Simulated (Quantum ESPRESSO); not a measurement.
# HfPbO3 (Pm-3m) in Quantum ESPRESSO: equation of state

How stiff is HfPbO3 in PBEsol, and what volume does it want? The cell is scaled to several volumes.

Everything below comes from runs of Quantum ESPRESSO 7.5. Logs are shortened: lines on timing, memory, paths and dates and some standing lists are left out, and cuts for length are marked.

**1. The structure**

Symmetry: Pm-3m, No. 221, cubic system. Conventional cell: a = 4.155 Å, b = 4.155 Å, c = 4.155 Å, α = 90.00°, β = 90.00°, γ = 90.00°. Pb (site symmetry m-3m) is surrounded by 12 O at 2.94 Å. Around Hf (site symmetry m-3m) lie 6 O at 2.08 Å. Around O (site symmetry 4/mmm) lie 2 Hf at 2.08 Å.

The cell comes from a database or a generator and needn't be the stable form of this composition.

**2. Single point, PBEsol, 13.49 Å³/atom**

pw.in

```
&CONTROL
  calculation = 'scf'
  prefix = 'pwscf'
  outdir = './tmp'
  pseudo_dir = './pseudo'
  tprnfor = .true.
  tstress = .true.
  disk_io = 'nowf'
/
&SYSTEM
  ibrav = 0
  nat = 5
  ntyp = 3
  ecutwfc = 45
  ecutrho = 360
  nbnd = 31
  occupations = 'smearing'
  smearing = 'fd'
  degauss = 0.00367493
/
&ELECTRONS
  conv_thr = 1d-09
  electron_maxstep = 120
  mixing_beta = 0.5
/
ATOMIC_SPECIES
Pb   207.2000 pb_pbesol_v1.uspp.F.UPF
Hf   178.4900 hf_pbesol_v1.uspp.F.UPF
O     15.9990 o_pbesol_v1.2.uspp.F.UPF
CELL_PARAMETERS angstrom
   4.0706514626    0.0000000000    0.0000000000
   0.0000000000    4.0706514626    0.0000000000
   0.0000000000    0.0000000000    4.0706514626
ATOMIC_POSITIONS crystal
Pb     0.0000000000    0.0000000000    0.0000000000
Hf     0.5000000000    0.5000000000    0.5000000000
O      0.5000000000    0.5000000000    0.0000000000
O      0.5000000000    0.0000000000    0.5000000000
O      0.0000000000    0.5000000000    0.5000000000
K_POINTS automatic
7 7 7 0 0 0
```

Potentials or basis: GBRV 1.5 PBEsol.

On the command line:

```bash
OMP_NUM_THREADS=1 mpirun -n 2 pw.x -nk 2 -in pw.in > pw.out
```

pw.out:

```text
This program is part of the open-source Quantum ESPRESSO suite
     for quantum simulation of materials; please cite
         "P. Giannozzi et al., J. Phys.:Condens. Matter 21 395502 (2009);
         "P. Giannozzi et al., J. Phys.:Condens. Matter 29 465901 (2017);
         "P. Giannozzi et al., J. Chem. Phys. 152 154105 (2020);
     in publications or presentations arising from this work. More details at

     Message from routine setup:
     using ibrav=0 with symmetry is DISCOURAGED, use correct ibrav instead

     K-points division:     npool     =       2
     Subspace diagonalization in iterative solution of the eigenvalue problem:
     a serial algorithm will be used

     G-vector sticks info
     --------------------
     sticks:   dense  smooth     PW     G-vecs:    dense   smooth      PW
     Sum        1693     853    249                52515    18613    2969

     Using Slab Decomposition

     bravais-lattice index     =            0
     lattice parameter (alat)  =       7.6924  a.u.
     unit-cell volume          =     455.1854 (a.u.)^3
     number of atoms/cell      =            5
     number of atomic types    =            3
     number of electrons       =        44.00
     number of Kohn-Sham states=           31
     kinetic-energy cutoff     =      45.0000  Ry
     charge density cutoff     =     360.0000  Ry
     scf convergence threshold =      1.0E-09
     mixing beta               =       0.5000
     number of iterations used =            8  plain     mixing
     Exchange-correlation= SLA  PW   PSX  PSC
                           (   1   4  10   8   0   0   0)

     celldm(1)=   7.692416  celldm(2)=   0.000000  celldm(3)=   0.000000
     celldm(4)=   0.000000  celldm(5)=   0.000000  celldm(6)=   0.000000

     crystal axes: (cart. coord. in units of alat)
               a(1) = (   1.000000   0.000000   0.000000 )
               a(2) = (   0.000000   1.000000   0.000000 )
               a(3) = (   0.000000   0.000000   1.000000 )

     reciprocal axes: (cart. coord. in units 2 pi/alat)
               b(1) = (  1.000000  0.000000  0.000000 )
               b(2) = (  0.000000  1.000000  0.000000 )
               b(3) = (  0.000000  0.000000  1.000000 )

     PseudoPot. # 1 for Pb read from file:
     pb_pbesol_v1.uspp.F.UPF
     Pseudo is Ultrasoft + core correction, Zval = 14.0
     Generated by new atomic code, or converted to UPF format
     Using radial grid of  899 points,  6 beta functions with:
                l(1) =   0
                l(2) =   0
                l(3) =   1
                l(4) =   1
                l(5) =   2
                l(6) =   2
     Q(r) pseudized with  6 coefficients,  rinner =    1.000   1.000   1.000
                                                       1.000   1.000

     PseudoPot. # 2 for Hf read from file:
     hf_pbesol_v1.uspp.F.UPF
     Pseudo is Ultrasoft + core correction, Zval = 12.0
     Generated by new atomic code, or converted to UPF format
     Using radial grid of  921 points,  8 beta functions with:
                l(1) =   0
                l(2) =   0
                l(3) =   0
                l(4) =   1
                l(5) =   1
                l(6) =   2
                l(7) =   2
                l(8) =   3
     Q(r) pseudized with  6 coefficients,  rinner =    1.200   1.200   1.200
                                                       1.200   1.200   1.200
                                                       1.200

     PseudoPot. # 3 for O  read from file:
     o_pbesol_v1.2.uspp.F.UPF
     Pseudo is Ultrasoft + core correction, Zval =  6.0
     Generated by new atomic code, or converted to UPF format
     Using radial grid of  737 points,  5 beta functions with:
                l(1) =   0
                l(2) =   0
                l(3) =   1
                l(4) =   1
                l(5) =   2
     Q(r) pseudized with  8 coefficients,  rinner =    0.900   0.900   0.900
                                                       0.900   0.900

     atomic species   valence    mass     pseudopotential
     Pb               14.00   207.20000     Pb( 1.00)
     Hf               12.00   178.49000     Hf( 1.00)
     O                 6.00    15.99900     O ( 1.00)

     48 Sym. Ops., with inversion, found

   Cartesian axes

     site n.     atom                  positions (alat units)
         1        Pb     tau(   1) = (   0.0000000   0.0000000   0.0000000  )
         2        Hf     tau(   2) = (   0.5000000   0.5000000   0.5000000  )
         3        O      tau(   3) = (   0.5000000   0.5000000   0.0000000  )
         4        O      tau(   4) = (   0.5000000   0.0000000   0.5000000  )
         5        O      tau(   5) = (   0.0000000   0.5000000   0.5000000  )

     number of k points=    20  Fermi-Dirac smearing, width (Ry)=  0.0037
                       cart. coord. in units 2pi/alat
        k(    1) = (   0.0000000   0.0000000   0.0000000), wk =   0.0058309
        k(    2) = (   0.0000000   0.0000000   0.1428571), wk =   0.0349854
        k(    3) = (   0.0000000   0.0000000   0.2857143), wk =   0.0349854
        k(    4) = (   0.0000000   0.0000000   0.4285714), wk =   0.0349854
        k(    5) = (   0.0000000   0.1428571   0.1428571), wk =   0.0699708
        k(    6) = (   0.0000000   0.1428571   0.2857143), wk =   0.1399417
[... 12 lines left out ...]
        k(   19) = (   0.2857143   0.4285714   0.4285714), wk =   0.1399417
        k(   20) = (   0.4285714   0.4285714   0.4285714), wk =   0.0466472

     Dense  grid:    52515 G-vectors     FFT dimensions: (  48,  48,  48)

     Smooth grid:    18613 G-vectors     FFT dimensions: (  36,  36,  36)

     Check: negative core charge=   -0.000003

     Initial potential from superposition of free atoms

     starting charge      41.9979, renormalised to      44.0000

     negative rho (up, down):  1.324E-01 0.000E+00
     Starting wfcs are   34 randomized atomic wfcs

     Self-consistent Calculation

     iteration #  1     ecut=    45.00 Ry     beta= 0.50
     Davidson diagonalization with overlap
     ethr =  1.00E-02,  avg # of iterations =  3.8

     negative rho (up, down):  1.288E-01 0.000E+00

     total energy              =    -419.03726164 Ry
     estimated scf accuracy    <       1.82406471 Ry

     iteration #  2     ecut=    45.00 Ry     beta= 0.50
     Davidson diagonalization with overlap
     ethr =  4.15E-03,  avg # of iterations =  2.2

     negative rho (up, down):  1.300E-01 0.000E+00

     total energy              =    -419.48618844 Ry
     estimated scf accuracy    <       0.68473627 Ry

     iteration #  3     ecut=    45.00 Ry     beta= 0.50
     Davidson diagonalization with overlap
     ethr =  1.56E-03,  avg # of iterations =  2.1

     negative rho (up, down):  1.316E-01 0.000E+00

     total energy              =    -419.60622673 Ry
     estimated scf accuracy    <       0.02874889 Ry

     iteration #  4     ecut=    45.00 Ry     beta= 0.50
     Davidson diagonalization with overlap
     ethr =  6.53E-05,  avg # of iterations =  5.8

     negative rho (up, down):  1.328E-01 0.000E+00

     total energy              =    -419.60941861 Ry
     estimated scf accuracy    <       0.00120814 Ry

     iteration #  5     ecut=    45.00 Ry     beta= 0.50
     Davidson diagonalization with overlap
     c_bands:  1 eigenvalues not converged
     ethr =  2.75E-06,  avg # of iterations = 11.6

     negative rho (up, down):  1.332E-01 0.000E+00

     total energy              =    -419.60954412 Ry
     estimated scf accuracy    <       0.00005532 Ry

     iteration #  6     ecut=    45.00 Ry     beta= 0.50
     Davidson diagonalization with overlap
     ethr =  1.26E-07,  avg # of iterations =  6.5

     negative rho (up, down):  1.333E-01 0.000E+00

     total energy              =    -419.60956389 Ry
     estimated scf accuracy    <       0.00000246 Ry

     iteration #  7     ecut=    45.00 Ry     beta= 0.50
     Davidson diagonalization with overlap
     c_bands:  2 eigenvalues not converged
     ethr =  5.60E-09,  avg # of iterations =  6.1

     negative rho (up, down):  1.333E-01 0.000E+00

     total energy              =    -419.60956546 Ry
     estimated scf accuracy    <       0.00000005 Ry

     iteration #  8     ecut=    45.00 Ry     beta= 0.50
     Davidson diagonalization with overlap
     ethr =  1.18E-10,  avg # of iterations =  3.8

     negative rho (up, down):  1.333E-01 0.000E+00

     total energy              =    -419.60956548 Ry
     estimated scf accuracy    <          5.2E-09 Ry

     iteration #  9     ecut=    45.00 Ry     beta= 0.50
     Davidson diagonalization with overlap
     ethr =  1.17E-11,  avg # of iterations =  2.9

     negative rho (up, down):  1.333E-01 0.000E+00

     End of self-consistent calculation

          k = 0.0000 0.0000 0.0000 (  2325 PWs)   bands (ev):

   -48.9373 -17.8473 -17.8473 -17.8473  -6.7356  -5.9571  -5.9571  -5.0070
    -5.0070  -5.0070  -4.8635  -4.8635   4.4249   7.6532   7.6532   7.6532
     9.3789   9.3789   9.3789  10.0895  10.0895  10.0895  14.8016  14.8016
    14.8016  17.3654  17.3654  17.3654  19.3812  19.3812  19.8488

          k = 0.0000 0.0000 0.1429 (  2337 PWs)   bands (ev):

   -48.9372 -17.8831 -17.8462 -17.8462  -6.6324  -5.9268  -5.8496  -5.0121
    -5.0121  -5.0065  -4.8967  -4.8449   4.1823   7.6844   7.6844   7.8232
     9.2320   9.2320   9.3291   9.5777  10.0446  10.0446  14.8110  15.2200
    15.2200  16.2443  17.2809  17.2809  19.5276  19.8522  20.2177

          k = 0.0000 0.0000 0.2857 (  2316 PWs)   bands (ev):

   -48.9369 -17.9614 -17.8437 -17.8437  -6.4487  -5.8504  -5.5583  -5.0234
    -5.0234  -5.0053  -4.9796  -4.7747   3.7484   7.2470   7.7360   7.7360
     8.9332   8.9332   9.2215   9.6061  10.0211  10.0211  14.5551  14.8327
    15.8845  15.8845  17.3803  17.3803  19.7506  19.8575  21.0972

          k = 0.0000 0.0000 0.4286 (  2324 PWs)   bands (ev):

   -48.9367 -18.0224 -17.8417 -17.8417  -6.3383  -5.7766  -5.3190  -5.0587
    -5.0324  -5.0324  -5.0043  -4.6492   3.4742   6.3262   7.7473   7.7473
     8.7540   8.7540   9.1390  10.0339  10.0339  10.3969  13.2237  14.8503
    15.9726  15.9726  17.9969  17.9969  19.8467  19.8597  21.6907

          k = 0.0000 0.1429 0.1429 (  2323 PWs)   bands (ev):
[... 90 lines left out ...]
          k = 0.2857 0.2857 0.4286 (  2325 PWs)   bands (ev):

   -48.9359 -18.0129 -17.9506 -17.9498  -5.7139  -5.5212  -5.3088  -5.0112
    -4.9958  -4.7533  -4.6826  -4.5889   3.4593   6.2321   6.3507   6.5555
     7.4188   7.5064   8.2910   9.8806   9.8969  10.1346  14.5345  15.4336
    16.4750  17.4593  18.1113  18.1892  19.8622  22.3116  23.1572

          k = 0.2857 0.4286 0.4286 (  2336 PWs)   bands (ev):

   -48.9357 -18.0106 -18.0103 -17.9480  -5.7006  -5.3690  -5.3569  -4.9989
    -4.9767  -4.6138  -4.5277  -4.5145   3.6061   6.0836   6.1414   6.2322
     6.5674   7.4501   7.4810  10.0199  10.0201  10.3708  15.2223  15.8000
    16.3019  18.1014  18.1197  18.7443  19.8622  21.7419  23.1339

          k = 0.4286 0.4286 0.4286 (  2326 PWs)   bands (ev):

   -48.9355 -18.0084 -18.0081 -18.0081  -5.4701  -5.4413  -5.4413  -4.9742
    -4.9742  -4.4243  -4.3997  -4.3997   4.1468   5.6952   5.6952   6.0938
     6.3788   6.5634   6.5634  10.3522  10.3522  10.3770  15.9541  16.4361
    16.4361  18.6903  18.7354  18.7354  19.8620  21.7388  21.7388

     the Fermi energy is    11.7940 ev

!    total energy              =    -419.60956549 Ry
     estimated scf accuracy    <          2.1E-10 Ry
     smearing contrib. (-TS)   =      -0.00000000 Ry
     internal energy E=F+TS    =    -419.60956549 Ry

     The total energy is F=E-TS. E is the sum of the following terms:
     one-electron contribution =     -59.39932850 Ry
     hartree contribution      =      60.19735734 Ry
     xc contribution           =    -160.22692967 Ry
     ewald contribution        =    -260.18066466 Ry

     convergence has been achieved in   9 iterations

     negative rho (up, down):  1.333E-01 0.000E+00

     Forces acting on atoms (cartesian axes, Ry/au):

     atom    1 type  1   force =     0.00000000    0.00000000    0.00000000
     atom    2 type  2   force =     0.00000000    0.00000000    0.00000000
     atom    3 type  3   force =     0.00000000    0.00000000    0.00000000
     atom    4 type  3   force =     0.00000000    0.00000000    0.00000000
     atom    5 type  3   force =     0.00000000    0.00000000    0.00000000

     Total force =     0.000000     Total SCF correction =     0.000000

     Computing stress (Cartesian axis) and pressure

     negative rho (up, down):  1.333E-01 0.000E+00
          total   stress  (Ry/bohr**3)                   (kbar)     P=       58.23
   0.00039586   0.00000000   0.00000000           58.23        0.00        0.00
   0.00000000   0.00039586   0.00000000            0.00       58.23        0.00
   0.00000000   0.00000000   0.00039586            0.00        0.00       58.23

=------------------------------------------------------------------------------=
   JOB DONE.
=------------------------------------------------------------------------------=
```

Run time: 23 s. Hardware: 2 MPI ranks of Arm Neoverse V2, shared host; peak memory 0.5 GiB.

What came out:

- Free energy: -5709.0790 eV
- Pressure: 5.8 GPa
- Band gap on the k mesh: 2.83 eV, direct

Caveat: spin-orbit coupling is left out, which as a rule narrows the gap of such compounds by several tenths of an eV; an odd mesh through Γ misses points on the zone boundary, where band edges often lie.

[end of part 1 of 2]
